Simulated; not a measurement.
**LaCo2P2 (I4/mmm): equation of state**

The task here is to estimate one member of a computed series from the others.

Method: DFT r²SCAN, scalar-relativistic, plane waves, PAW.

## Starting point

The structure is tetragonal, space group I4/mmm (No. 139). The conventional cell has a = 3.802 Å, b = 3.802 Å, c = 11.019 Å, α = 90.00°, β = 90.00°, γ = 90.00°. La (site symmetry 4/mmm) is surrounded by 8 P at 3.15 Å and 8 Co at 3.35 Å. Co (site symmetry -4m2) is surrounded by 4 P at 2.20 Å. Around P (site symmetry 4mm) lie 4 Co at 2.20 Å and 4 La at 3.15 Å.

Structure file:

```
CELL_PARAMETERS angstrom
-1.90105 1.90105 5.50965
1.90105 -1.90105 5.50965
1.90105 1.90105 -5.50965
ATOMIC_POSITIONS crystal
La 0.00000 0.00000 0.00000
Co 0.75000 0.25000 0.50000
Co 0.25000 0.75000 0.50000
P 0.35038 0.35038 0.00000
P 0.64962 0.64962 0.00000
```

This cell comes from an earlier session at r²SCAN: 15.929 Å³/atom at 0.04 GPa, on a 14×14×14 mesh.

Volume factors to run: 0.980, 1.020, 0.960, 1.040.

The first run:

input.yaml reads:

```yaml
crystal:
  lattice:
    - [-1.8882881728, 1.8882881728, 5.472676012]
    - [1.8882881728, -1.8882881728, 5.472676012]
    - [1.8882881728, 1.8882881728, -5.472676012]
  atoms:
    - { symbol: La, position: [0.0, 0.0, 0.0] }
    - { symbol: Co, position: [0.75, 0.25, 0.5], spin: 0.74 }
    - { symbol: Co, position: [0.25, 0.75, 0.5], spin: 0.74 }
    - { symbol: P, position: [0.3503762425, 0.3503762425, 0.0] }
    - { symbol: P, position: [0.6496237575, 0.6496237575, 0.0] }
basis:
  ecutwfc: 500
  ecutrho_ratio: 4
kpoints:
  mp_grid: { grid: [14, 14, 14] }
hamiltonian:
  xc: r2scan
scf:
  occupations: { method: gaussian, width: 0.05 }
output:
  forces: true
  stress: true
  eigenvalues: true
  populations: true
magnetization:
  spin_polarized: true
relax:
  f_tol: 0.01
  max_steps: 40
  cell: { stress_tol: 0.1, fix: [volume] }
```

Command:

```console
$ dft run input.yaml --threads 4 --pin off --max-ram 10240MiB --backend cpu --events-out ev --progress --plain --runs-dir out
```

Among the steps run: Scaling the volume by 0.980; Scaling the volume by 1.020; At 0.960 of the relaxed volume; Scaling the volume by 1.040.

One of the session's tables, all rows but one given; the rest of the session is left out.

It belongs to the step «Energy and pressure against volume». 

```
volume (Å³/atom)  energy (meV/atom)  pressure (GPa)  moment of atom 2 (μB)
          15.292              10.22            5.25                   0.68
          15.611               2.49            2.55                   0.66
          15.929               0.00            0.04                   0.67
          16.248                  ?               ?                      ?
          16.567               8.84           -4.31                   0.71
```

Q: Estimate the row for volume (Å³/atom) = 16.248 from the others.

Worked estimate for «energy (meV/atom)». A straight line through the neighbours (15.929, 0.00) and (16.567, 8.84) gives 0.00 + (8.84 − 0.00) × (16.248 − 15.929) / (16.567 − 15.929) = 4.42; a parabola fitted to 3 rows on both sides gives 2.11.

**Answer.** energy (meV/atom): 2.28; pressure (GPa): -2.27; moment of atom 2 (μB): 0.69. In «energy (meV/atom)» the line misses by +2.14 and the parabola by -0.17.

To keep in mind: Warnings in the runs' records: stability check not made.

Timing: 5 of the runs behind this (inputs of 5 atoms) took 2.6 to 5 min of wall time each (median 4.1 min), on 4 threads of Arm Neoverse V2. The hosts were shared, so the times are rough. The program was a development build.
